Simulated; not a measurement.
## WN$_{2}$: where the heat goes in a short trajectory

The calculation used DFT PBE, scalar-relativistic, plane waves, PAW. The runs took a 420 eV cutoff, a shifted (0.5, 0.5, 0.5 steps) 2×2×2 mesh and Fermi–Dirac smearing (0.039 eV). The mesh is coarse. Spin–orbit coupling is left out, which can shift energies with elements as heavy as these. No spin polarisation.

18 atoms start on the lattice sites below (V = 174.1 Å³, 1.01 times the source cell's; static pressure -0.53 GPa, largest force component 0.19 eV/Å) with velocities drawn for 450 K; constant energy, fixed cell, 82 steps of 4 fs.

```xyz
18
Lattice="4.3892 -2.5341 0.0000 0.0000 5.0682 0.0000 0.0000 0.0000 7.8281" Properties=species:S:1:pos:R:3 pbc="T T T"
W     1.4631    0.8447    1.9570
W     1.4631    0.8447    5.8711
W     0.0000    3.3788    1.9570
W     0.0000    3.3788    5.8711
W     2.9261    3.3788    1.9570
W     2.9261    3.3788    5.8711
N     2.9261    0.0000    3.2027
N     2.9261    0.0000    7.1168
N     1.4631    2.5341    3.2027
N     1.4631    2.5341    7.1168
N     0.0000    0.0000    3.2027
N     0.0000    0.0000    7.1168
N     2.9261    0.0000    0.7114
N     2.9261    0.0000    4.6255
N     1.4631    2.5341    0.7114
N     1.4631    2.5341    4.6255
N     0.0000    0.0000    0.7114
N     0.0000    0.0000    4.6255
```

| t (fs) | T (K) | kinetic energy (meV/atom) | potential energy over the first frame (meV/atom) | P with the kinetic part (GPa) |
| --- | --- | --- | --- | --- |
| 0.0 | 450 | 54.9 | 0.0 | 0.11 |
| 20.0 | 187 | 22.9 | 33.2 | 1.03 |
| 40.0 | 138 | 16.9 | 39.8 | 0.97 |
| 60.0 | 268 | 32.7 | 23.7 | 0.33 |
| 80.0 | 164 | 20.0 | 36.7 | 1.04 |
| 100.0 | 250 | 30.5 | 25.5 | 1.05 |
| 120.0 | 235 | 28.7 | 27.6 | 0.56 |
| 140.0 | 191 | 23.3 | 33.2 | 1.08 |
| 160.0 | 294 | 35.9 | 19.8 | 0.78 |
| 180.0 | 206 | 25.2 | 31.1 | 0.17 |
| 200.0 | 188 | 22.9 | 33.5 | 1.53 |
| 220.0 | 264 | 32.3 | 23.6 | 0.87 |
| 240.0 | 207 | 25.3 | 30.8 | 0.18 |
| 260.0 | 222 | 27.1 | 29.3 | 1.62 |
| 280.0 | 261 | 31.9 | 24.0 | 0.35 |
| 300.0 | 208 | 25.4 | 30.6 | 0.54 |
| 320.0 | 194 | 23.6 | 33.0 | 1.68 |

T counts 3N − 3 degrees of freedom. Means over every step of the second half, not only the rows shown: T = 221 K, kinetic energy 27.0 meV/atom, potential energy 29.2 meV/atom, P = 0.87 GPa.

Q: Does the potential energy follow equipartition for harmonic vibrations?

A: In a harmonic crystal each vibration holds as much potential as kinetic energy on average, here 27.0 meV/atom. The run has 29.2, a ratio of 1.08. That is near one, as for a crystal vibrating about its sites. At constant energy a start from the lattice sites hands about half of the kinetic energy to the potential, so T should settle near 225 K. The time step adds a little: a Verlet scheme lowers a mode's mean kinetic energy against its potential energy by the factor 1 − (ωΔt)²/4. So short a run gives a rough mean.

Q: Split the rise of pressure into the kinetic part and the rest. Can a thermal Grüneisen parameter be estimated?

A: The program counts the kinetic part as N k_B T/V = 0.32 GPa. The pressure lies 1.40 GPa over the static one in all, so the forces add 1.08 GPa. For a harmonic mode with ω ∝ V^(−γ) and an amplitude that scales with the cell, the forces add (2γ − 2/3)U/V, which needs no equipartition; when U equals the kinetic energy K, this and the kinetic part 2K/(3V) sum to the Mie–Grüneisen γE_th/V. With U = N × 29.2 meV, γ = 1/3 + V ΔP_forces/(2U) = 1.45, for harmonic vibrations a mean over the modes weighted by their potential energy, for uniform scaling of the cell (in a layered or otherwise anisotropic crystal this differs from γ under hydrostatic pressure). Most solids fall between 1 and 3, and tetrahedral, framework and layered ones often lower; anharmonic motion and pressure swings in a cell of 18 atoms make this value uncertain by tenths or more.

Cost: 1 run of about 6.8 core-minutes (earlier runs that led there not counted), on Arm Neoverse V2 (shared hosts).